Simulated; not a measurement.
# Ba₃MgNb₂O₉: a ladder of calculations

Cell of run 1: a COD entry, taken as it stands.

```cif
data_Ba3MgNb2O9
_symmetry_space_group_name_H-M 'P-3m1'
_symmetry_Int_Tables_number 164
_cell_length_a 5.7754
_cell_length_b 5.7754
_cell_length_c 7.0876
_cell_angle_alpha 90.000
_cell_angle_beta 90.000
_cell_angle_gamma 120.000
loop_
_atom_site_label
_atom_site_type_symbol
_atom_site_symmetry_multiplicity
_atom_site_Wyckoff_symbol
_atom_site_fract_x
_atom_site_fract_y
_atom_site_fract_z
Ba1 Ba 2 d 0.3333 0.6667 0.6681
Ba3 Ba 1 a 0.0000 0.0000 0.0000
Mg Mg 1 b 0.0000 0.0000 0.5000
Nb Nb 2 d 0.3333 0.6667 0.1792
O7 O 3 e 0.5000 0.0000 0.0000
O10 O 6 i 0.1706 0.3412 0.3257
```

One atom of each set is listed.

Relaxed positions (PBE, cell held):

Ba1 (0.3333, 0.6667, 0.6666)
Ba3 (0.0000, 0.0000, 0.0000)
Mg (0.0000, 0.0000, 0.5000)
Nb (0.3333, 0.6667, 0.1790)
O7 (0.5000, 0.0000, 0.0000)
O10 (0.1712, 0.3423, 0.3261)

All runs are DFT with the program (plane waves and PAW, scalar-relativistic unless spin–orbit coupling is named, Γ-centred meshes, Fermi–Dirac smearing where given) in this cell.

Run 1: PBE, atoms as given; 420 eV, 5×5×3 k-points, smearing 0.02 eV.
Run 2: PBE, atoms relaxed; 420 eV, 5×5×3 k-points, smearing 0.02 eV.
Run 3: r2SCAN, at the relaxed atoms; 500 eV, 5×5×3 k-points, smearing 0.02 eV.
Run 4: PBE, at the relaxed atoms; 300 eV, 5×5×3 k-points, smearing 0.02 eV; this cutoff lies below the one recommended for these PAW files.

Problem. What does each run give, and what moves the gradients most?

Solution. 

```csv
run,Ba1 V_zz (η),Ba3 V_zz (η),Nb V_zz (η),O7 V_zz (η),O10 V_zz (η)
1,0.46 (0.00),-0.55 (0.00),1.19 (0.00),1.71 (0.04),-0.56 (0.66)
2,0.25 (0.00),-0.17 (0.00),0.96 (0.00),1.63 (0.02),-0.53 (0.68)
3,0.35 (0.00),-0.31 (0.00),0.92 (0.00),1.85 (0.03),0.47 (0.92)
4,0.25 (0.00),-0.18 (0.00),0.94 (0.00),1.55 (0.01),-0.56 (0.55)
```

V_zz in 10²¹ V/m²; 5 of the 6 sets of like atoms are followed. Against run 1, the gradient tensors on these sites move by at most 0.37 in run 2 (Ba3), 0.27 in run 3 (Nb), 0.36 in run 4 (Ba3). Taken one at a time, the positions of the atoms (as given or relaxed) move the tensors on these sites by up to 0.37 (largest principal value of the change, on Ba3), the functional (r2SCAN with its higher cutoff) by 0.24 (O7), the cutoff by 0.09 (O7). On some sites the largest principal value moves to another axis from run to run, and the sign of V_zz can flip with it.

Without spin–orbit coupling (the program notes it for Ba and Nb) the gradients can shift by some per cent, and by up to a factor of two, as the program warns. Run 1: The values hang on the deposited positions: relaxing the atoms moves V_zz on Ba1 from 0.46 to 0.25, on Ba3 from -0.55 to -0.17, on Nb from 1.19 to 0.96.

Run times: 4 timed runs behind this (inputs of 15 atoms) took 8.2 to 29 s of wall time each, on one thread of Intel Xeon 6975P-C (Granite Rapids). Launch command: `dft run input.yaml --threads 1 --pin off --max-ram 2560MiB --backend cpu --events-out ev --progress --plain --runs-dir out`. The hosts were shared, so the times are rough. The program was a development build.
